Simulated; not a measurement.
**Structure relaxation of Ti₂Co**

Method: DFT PBE, scalar-relativistic, plane waves, PAW. Cutoff 420 eV, Γ-centred k mesh, Gaussian smearing, collinear spin, first started from parallel moments.

A relaxed cell is given with its space group left out.

```
Ti Co
1.0
     0.00000    3.55620    3.55620
     3.55620    0.00000    3.55620
     3.55620    3.55620    0.00000
Ti Co
4 2
Direct
  0.12500 0.12500 0.12500
  0.62500 0.12500 0.12500
  0.12500 0.12500 0.62500
  0.12500 0.62500 0.12500
  0.50000 0.50000 0.50000
  0.75000 0.75000 0.75000
```

Formation energies are uncorrected and refer to the elements' standard structures at the same level.

(1) What space group does it have?

(2) How far does it lie from the elements in energy?

(3) Is it a metal?

(4) What net moment does it keep?

Answers

(1) Fd-3m (No. 227). Conventional cell: a = 7.112 Å. Ti is coordinated by 6 Ti at 2.51 Å and 6 Co at 2.95 Å; around Co lie 12 Ti at 2.95 Å and 4 Co at 3.08 Å.

(2) 0.44 eV/atom.

(3) Yes, bands cross the Fermi level on the 10×10×10 mesh.

(4) 0.38 μB per atom, with site moments up to 1.28 μB.

The final run used a 10×10×10 mesh on its 6-atom cell and 0.10 eV smearing. For metals, differences of a few meV/atom aren't resolved.

Cost: 3 runs of about 1.9 core-minutes in all, on Intel Xeon 6975P-C (Granite Rapids) (shared hosts).